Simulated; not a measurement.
**KRb2ScF6: the gap from level to level**

A database entry relaxed whole under r2SCAN at zero pressure (P2_1/c, No. 14):

```
K Rb Sc F
1.0
     6.34572    0.00000    0.00391
     0.00000    6.39309    0.00000
    -6.32455    0.00000    8.98845
K Rb Sc F
2 4 2 12
Direct
  0.50000 0.00000 0.50000
  0.50000 0.50000 0.00000
  0.75652 0.96761 0.25009
  0.24348 0.46761 0.24991
  0.24348 0.03239 0.74991
  0.75652 0.53239 0.75009
  0.00000 0.00000 0.00000
  0.00000 0.50000 0.50000
  0.28470 0.01941 0.21936
  0.71530 0.51941 0.28064
  0.71530 0.98059 0.78064
  0.28470 0.48059 0.71936
  0.77769 0.18548 0.03188
  0.22231 0.68548 0.46812
  0.22231 0.81452 0.96812
  0.77769 0.31452 0.53188
  0.14398 0.25525 0.96253
  0.85602 0.75525 0.53747
  0.85602 0.74475 0.03747
  0.14398 0.24475 0.46253
```

Its volume is 18.24 Å³ an atom, +0.4 % against the entry's 18.17, a measured cell (1996, 150 K).

Single points on this cell with plane-wave PAW DFT (r2SCAN 500 eV, hybrids 420 eV; fermi-dirac occupations of width 0.020 eV; no moments): r2SCAN on a 4×4×4 Γ-centred mesh; HSE06 on a 4×2×2 Γ-centred mesh; PBE0 on a 4×2×2 Γ-centred mesh.

Question: How do gap, pressure and charges move from level to level?

Answer: The runs give:

```tsv
level	gap (eV), or kind	pressure (GPa)	Bader charge of K (e)	Bader charge of Rb (e)	Bader charge of Sc (e)	Bader charge of F (e)
r2SCAN	7.61	0.0	+0.89	+0.91	+2.23	-0.82
HSE06	8.90	0.8	+0.89	+0.92	+2.28	-0.84
PBE0	9.67	0.7	+0.90	+0.92	+2.28	-0.84
```

Under r2SCAN the gap is 7.61 eV, over mesh and band path. HSE06 moves it by +1.28 eV and PBE0 by +2.06 eV; PBE0 keeps its exact exchange at long range, which widens the gap over HSE06's by 0.77 eV on their common mesh. The charge on Sc goes from +2.23 to +2.28 e under HSE06.

Caveats: the relaxation kept the start's symmetry; HSE06 is read on its mesh and at the zone's corners, PBE0 on its mesh alone; hybrid pressures are good to a few tenths of a GPa; pressure is positive in compression.

Cost: 4 timed runs behind this (inputs of 20 atoms) took 43 s to 2.9 min of wall time each, on 6 threads of AMD EPYC 9R45 (Zen 5). Launch command: `dft run input.yaml --threads 6 --pin off --max-ram 14336MiB --backend cpu --events-out ev --progress --plain --runs-dir out`. The hosts were shared, and the program was a development build.
